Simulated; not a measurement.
# SrO (P6_3/mmc): settings compared, part 2 of 2

The steps go on from the part before.

**3. Single point, LDA, 15.98 Å³/atom (volume scaled by 0.94)**

Input file input.yaml:

```yaml
crystal:
  lattice:
    - [3.4807516534, 0.0, 0.0]
    - [-1.7403758267, 3.0144193562, 0.0]
    - [0.0, 0.0, 6.0903846125]
  atoms:
    - { symbol: Sr, position: [0.6666666667, 0.3333333333, 0.75] }
    - { symbol: Sr, position: [0.3333333333, 0.6666666667, 0.25] }
    - { symbol: O, position: [0.0, 0.0, 0.5] }
    - { symbol: O, position: [0.0, 0.0, 0.0] }
hamiltonian:
  xc: lda
  pseudopotentials: { kind: paw }
kpoints:
  mp_grid: { grid: [9, 9, 5] }
scf:
  occupations: { method: fermi_dirac, width: 0.05 }
output:
  forces: true
  stress: true
  eigenvalues: true
```

Potentials or basis: built-in PAW.

Started as:

```sh
> dft run input.yaml --threads 2 --pin off --max-ram 5632MiB --backend cpu --events-out ev --progress --plain --runs-dir out
```

The log of the run:

```text
Warning: RAYON_NUM_THREADS=2 ignored (pool sized by the plan → 2); use --threads N
Engine: dft, x86_64-unknown-linux-gnu
Pseudopotentials: kind: paw
Pseudopotential: Sr, paw, valence charge 10, recommended cutoff 420 eV (normal), Sr.paw
Pseudopotential: O, paw, valence charge 6, recommended cutoff 420 eV (normal), O.paw
Functional definition: SPW92
  exchange = slater_x
  correlation = pw_c
Crystal: 4 atoms, lattice volume = 63.903 Å³
Basis set: ecut = 420 eV, 1275 PW (Γ)
Bands: 20, of which v1, the nominal top of the filled ones, is band 16 counted from 1 (15 counted from 0)
Symmetry: 24 space group operations
Space group: P63/mmc (ITA 194), of the structure as read, at distance tolerance 4.0e-5 Å
k-points: 36 of 405
Non-local potential: Sr, projectors of the file, l = 0: 3, l = 1: 2, l = 2: 2
Non-local potential: O, projectors of the file, l = 0: 2, l = 1: 2, l = 2: 1
PAW form: soft (Blöchl's): semilocal exchange-correlation on the pseudo side does not see the compensation charge
PAW frozen core: Sr, regenerated for the run's functional, and the local potential with it (the file was generated under x = pbe(κ = 0.804, μ = 0.2195149727645171), c = pbe(β = 0.06672455060314922))
PAW frozen core: O, regenerated for the run's functional, and the local potential with it (the file was generated under x = pbe(κ = 0.804, μ = 0.2195149727645171), c = pbe(β = 0.06672455060314922))
PAW one-centre angular grid: Sr, 110 points (default); XC on 64 Gauss nodes
PAW one-centre angular grid: O, 110 points (default); XC on 64 Gauss nodes
Initial density: superposition of atomic densities (neutral atoms: chi_scale 0, normalization atom), corrected by the library's trained network
Initial wavefunctions: pseudopotential atomic-orbital guess
[... 14 lines left out ...]
E sigma→0 (E₀):  -8005.353860 eV
Fermi energy:    10.275144 eV
--- Per-component energies (eV) ---
  E_band       = -98.496170
  E_kinetic    = 846.618815
  E_local      = -1681.324662  (includes V_loc(G=0)·N_el)
  E_nonlocal   = 512.394290
  E_hartree    = 449.971817
  E_xc         = -493.086782
  E_vxc        = -516.515752  (∫ρ·V_xc dr)
  E_paw        = -5487.884537  (= ΣΔE_a)
  E_vpaw       = -159.622000  (= ΣTr[D̂ρ^β])
  E_aug_tail   = 0.004920  (compensation charges beyond the density's cutoff)
  E_ewald      = -2152.829836
  E_core_change = 0.782114  (= ΣΔE_core)
  E_smearing   = -0.000000  (= −TS)
  E_closure    = 0.000000  (closes the sum)
  Σ components = -8005.353860   (vs F -8005.353860, Δ=0.00e0)
--- Forces (eV/Å), atoms counted from 1 ---
  atom   1  Sr     0.00000000     0.00000000     0.00000000
  atom   2  Sr     0.00000000    -0.00000000     0.00000000
  atom   3  O      0.00000000    -0.00000000     0.00000000
  atom   4  O      0.00000000     0.00000000    -0.00000000
  max |Σ_I F_I| component: 4.63e-18 eV/Å
--- Stress (GPa, compression-positive) ---
       -0.244447       0.000000       0.000000
       -0.000000      -0.244447       0.000000
        0.000000       0.000000      -0.251005
  P = ⅓ Tr σ = -0.2466 GPa (-2.466 kbar)
--- Band table (eV; the first three rows and the last of 36) ---
  k-point 0: bands = ["-23.7342", "-23.5863", "-8.2876", "-6.5366", "-5.3396", "-5.3393", "-5.3393", "-5.2779", "-5.2779", "-3.6815", "5.8660", "7.6844", "7.6844", "7.9272", "7.9272", "8.8137", "12.0369", "13.8248", "13.9079", "15.0860"]
  k-point 1: bands = ["-23.7204", "-23.6007", "-8.1738", "-6.8406", "-5.3334", "-5.3334", "-5.2837", "-5.2837", "-5.0504", "-3.7931", "6.0765", "7.6968", "7.6968", "7.8927", "7.8927", "8.3822", "12.4303", "13.8458", "14.0983", "15.2886"]
  k-point 2: bands = ["-23.6839", "-23.6382", "-7.8504", "-7.3717", "-5.3179", "-5.3179", "-5.2989", "-5.2989", "-4.5527", "-4.1034", "6.6640", "7.5087", "7.7394", "7.7394", "7.8136", "7.8136", "13.2541", "13.7870", "14.5460", "15.4929"]
  k-point 35: bands = ["-23.4900", "-23.4900", "-7.8098", "-7.3855", "-6.2746", "-6.2746", "-5.4929", "-5.4929", "-4.8730", "-4.3668", "6.5026", "6.5026", "7.4868", "7.7566", "8.1349", "8.1349", "13.8211", "13.8211", "15.7809", "15.7809"]
```

Wall time 1.9 s (2 threads of Intel Xeon at 2.70GHz, shared host); peak memory 0.35 GiB.

What came out:

```yaml
Free_energy: -8005.3539 eV
Pressure: -0.2 GPa
Band_gap_on_the_k_mesh: 2.97 eV, indirect (least direct gap 3.22 eV)
```

Caveat: odd divisions of the mesh miss points on the zone boundary, where band edges often lie, so the gap on the mesh can be too wide; the pressure holds a Pulay correction of +0.5 GPa for the finite cutoff; the PAW data sets come from PBE, with cores solved anew for the run's functional, which leaves a small shift of forces and pressure.

**4. Single point, LDA, 16.32 Å³/atom (volume scaled by 0.96)**

input.yaml: that of step 3 with these lines changed.

```diff
@@ -2,5 +2,5 @@
   lattice:
-    - [3.4807516534, 0.0, 0.0]
-    - [-1.7403758267, 3.0144193562, 0.0]
-    - [0.0, 0.0, 6.0903846125]
+    - [3.5052647967, 0.0, 0.0]
+    - [-1.7526323983, 3.0356483609, 0.0]
+    - [0.0, 0.0, 6.1332760581]
   atoms:
```

Started as:

```sh
> dft run input.yaml --threads 2 --pin off --max-ram 5632MiB --backend cpu --events-out ev --progress --plain --runs-dir out
```

It took 2 s on 2 threads of Intel Xeon at 2.70GHz, shared host; peak memory 0.35 GiB.

Results (log left out):

- Free energy: -8005.3433 eV
- Pressure: -2.2 GPa
- Band gap on the k mesh: 2.97 eV, indirect (least direct gap 3.10 eV)

Caveat: odd divisions of the mesh miss points on the zone boundary, where band edges often lie, so the gap on the mesh can be too wide; the pressure holds a Pulay correction of +0.5 GPa for the finite cutoff; the PAW data sets come from PBE, with cores solved anew for the run's functional, which leaves a small shift of forces and pressure.

**5. Single point, LDA, 16.66 Å³/atom (volume scaled by 0.98)**

input.yaml: that of step 4 with these lines changed.

```diff
@@ -2,5 +2,5 @@
   lattice:
-    - [3.5052647967, 0.0, 0.0]
-    - [-1.7526323983, 3.0356483609, 0.0]
-    - [0.0, 0.0, 6.1332760581]
+    - [3.5294398006, 0.0, 0.0]
+    - [-1.7647199003, 3.0565845284, 0.0]
+    - [0.0, 0.0, 6.1755758504]
   atoms:
```

Started as:

```sh
> dft run input.yaml --threads 2 --pin off --max-ram 5632MiB --backend cpu --events-out ev --progress --plain --runs-dir out
```

Run time: 1.7 s. Hardware: 2 threads of Intel Xeon at 2.70GHz, shared host; peak memory 0.35 GiB.

It converged, with:

```
Free energy            : -8005.3162 eV
Pressure               : -4.0 GPa
Band gap on the k mesh : 2.97 eV, indirect (least direct gap 2.98 eV)
```

Caveat: odd divisions of the mesh miss points on the zone boundary, where band edges often lie, so the gap on the mesh can be too wide; the pressure holds a Pulay correction of +0.5 GPa for the finite cutoff; the PAW data sets come from PBE, with cores solved anew for the run's functional, which leaves a small shift of forces and pressure.

**6. Single point, LDA, 17.00 Å³/atom**

input.yaml: that of step 5 with these lines changed.

```diff
@@ -2,5 +2,5 @@
   lattice:
-    - [3.5294398006, 0.0, 0.0]
-    - [-1.7647199003, 3.0565845284, 0.0]
-    - [0.0, 0.0, 6.1755758504]
+    - [3.5532880902, 0.0, 0.0]
+    - [-1.7766440451, 3.0772377531, 0.0]
+    - [0.0, 0.0, 6.21730398]
   atoms:
```

Potentials or basis: built-in PAW.

Started as:

```sh
> dft run input.yaml --threads 2 --pin off --max-ram 5632MiB --backend cpu --events-out ev --progress --plain --runs-dir out
```

It took 2.1 s on 2 threads of Intel Xeon at 2.70GHz, shared host; peak memory 0.35 GiB.

The run converged. Its results:

```
Free energy            : -8005.2754 eV
Pressure               : -5.6 GPa
Band gap on the k mesh : 2.87 eV, direct
```

Caveat: odd divisions of the mesh miss points on the zone boundary, where band edges often lie, so the gap on the mesh can be too wide; the pressure holds a Pulay correction of +0.5 GPa for the finite cutoff; the PAW data sets come from PBE, with cores solved anew for the run's functional, which leaves a small shift of forces and pressure.

**7. Single point, LDA, 17.34 Å³/atom (volume scaled by 1.02)**

input.yaml: that of step 6 with these lines changed.

```diff
@@ -2,5 +2,5 @@
   lattice:
-    - [3.5532880902, 0.0, 0.0]
-    - [-1.7766440451, 3.0772377531, 0.0]
-    - [0.0, 0.0, 6.21730398]
+    - [3.5768204852, 0.0, 0.0]
+    - [-1.7884102426, 3.097617405, 0.0]
+    - [0.0, 0.0, 6.2584793785]
   atoms:
@@ -21 +21,5 @@
   eigenvalues: true
+  write_density: true
+  write_potential: true
+  elf: true
+  volumetric_format: npy
```

Started as:

```sh
> dft run input.yaml --threads 2 --pin off --max-ram 5632MiB --backend cpu --events-out ev --progress --plain --runs-dir out
```

It took 2.8 s on 2 threads of Intel Xeon at 2.70GHz, shared host; peak memory 0.36 GiB.

The run converged. Its results:

* Free energy: -8005.2214 eV
* Pressure: -7.0 GPa
* Band gap on the k mesh: 2.76 eV, direct

Caveat: odd divisions of the mesh miss points on the zone boundary, where band edges often lie, so the gap on the mesh can be too wide; the pressure holds a Pulay correction of +0.5 GPa for the finite cutoff; the PAW data sets come from PBE, with cores solved anew for the run's functional, which leaves a small shift of forces and pressure.

**8. Single point, LDA, 17.68 Å³/atom (volume scaled by 1.04)**

input.yaml: that of step 7 with these lines changed.

```diff
@@ -2,5 +2,5 @@
   lattice:
-    - [3.5768204852, 0.0, 0.0]
-    - [-1.7884102426, 3.097617405, 0.0]
-    - [0.0, 0.0, 6.2584793785]
+    - [3.6000472431, 0.0, 0.0]
+    - [-1.8000236215, 3.1177323673, 0.0]
+    - [0.0, 0.0, 6.2991199937]
   atoms:
@@ -21,5 +21 @@
   eigenvalues: true
-  write_density: true
-  write_potential: true
-  elf: true
-  volumetric_format: npy
```

Started as:

```sh
> dft run input.yaml --threads 2 --pin off --max-ram 5632MiB --backend cpu --events-out ev --progress --plain --runs-dir out
```

Run time: 2.1 s. Hardware: 2 threads of Intel Xeon at 2.70GHz, shared host; peak memory 0.35 GiB.

Results (log left out):

| Property | Result |
| --- | --- |
| Free energy | -8005.1562 eV |
| Pressure | -8.3 GPa |
| Band gap on the k mesh | 2.65 eV, direct |

Caveat: odd divisions of the mesh miss points on the zone boundary, where band edges often lie, so the gap on the mesh can be too wide; the pressure holds a Pulay correction of +0.5 GPa for the finite cutoff; the PAW data sets come from PBE, with cores solved anew for the run's functional, which leaves a small shift of forces and pressure.

**9. Single point, LDA, 18.02 Å³/atom (volume scaled by 1.06)**

input.yaml: that of step 8 with these lines changed.

```diff
@@ -2,5 +2,5 @@
   lattice:
-    - [3.6000472431, 0.0, 0.0]
-    - [-1.8000236215, 3.1177323673, 0.0]
-    - [0.0, 0.0, 6.2991199937]
+    - [3.6229780985, 0.0, 0.0]
+    - [-1.8114890493, 3.1375910707, 0.0]
+    - [0.0, 0.0, 6.3392428589]
   atoms:
```

Potentials or basis: built-in PAW.

Started as:

```sh
> dft run input.yaml --threads 2 --pin off --max-ram 5632MiB --backend cpu --events-out ev --progress --plain --runs-dir out
```

Run time: 2.2 s. Hardware: 2 threads of Intel Xeon at 2.70GHz, shared host; peak memory 0.35 GiB.

It converged, with:

```yaml
Free_energy: -8005.0807 eV
Pressure: -9.4 GPa
Band_gap_on_the_k_mesh: 2.55 eV, direct
```

Caveat: odd divisions of the mesh miss points on the zone boundary, where band edges often lie, so the gap on the mesh can be too wide; the pressure holds a Pulay correction of +0.5 GPa for the finite cutoff; the PAW data sets come from PBE, with cores solved anew for the run's functional, which leaves a small shift of forces and pressure.

**10. Equation of state, LDA**

Potentials or basis: built-in PAW.

No new run: the results of the series are fitted here.

What came out:

```
Equilibrium volume                        : 15.94 Å³/atom (rough: see the caveat)
Bulk modulus at fixed shape and positions : 100 GPa (rough)
```

Energy against volume, from the lowest point:
```tsv
volume (Å³/atom)	energy (meV/atom)
15.976	0.00
16.316	2.65
16.656	9.41
16.995	19.63
17.335	33.13
17.675	49.41
18.015	68.28
```

Caveat: the minimum lies near or beyond the end of the volumes run; the cell was scaled at fixed shape and fractional positions, which overstates the stiffness of a crystal with free parameters, most of all of layers and chains.
